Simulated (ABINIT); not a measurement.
TePtSe:

```
Pt Te Se
1.0
     3.90767    0.00000    0.00000
    -1.95383    3.38414    0.00000
     0.00000    0.00000    5.34241
Pt Te Se
1 1 1
Cartesian
  0.0000 2.2561 5.3023
  0.0000 0.0000 1.3496
  1.9538 1.1280 4.0330
```

The cell comes from a database or a generator and needn't be the stable form of this composition.

Base run:

* Program: ABINIT 10.8.3 (patched build)
* Functional: LDA
* Potentials or basis: JTH PAW LDA v2.0
* Cutoff: 435 eV
* k mesh: 8 × 8 × 5
* Occupations: fermi-dirac, width 0.05 eV
* Spin: no spin polarisation

Its results: band gap on the k mesh none (metal or under the smearing width); pressure -3.8 GPa; largest force 0.260 eV/Å.

**Question.** The run is repeated on the same cell with these changes: functional from LDA to PBEsol; potentials or basis from JTH PAW LDA v2.0 to PseudoDojo NC SR PBEsol v0.4.1 standard; cutoff from 435 eV to 1170 eV; valence electrons from 22 to 50. What comes out?

**Answer.** Band gap on the k mesh none (metal or under the smearing width); pressure -2.2 GPa; largest force 0.181 eV/Å.

Caveats: spin-orbit coupling is left out, which moves the levels of the heavy elements.

Wall times with 3 atoms in the input: LDA band structure, 2 min; PBEsol band structure, 17 min. They ran on one thread of Intel Xeon Platinum 8259CL (Skylake/Cascade Lake). Launch command: `abinit run.abi > log 2>&1`. This isn't a like-for-like benchmark. The hosts were shared, so the times are rough.
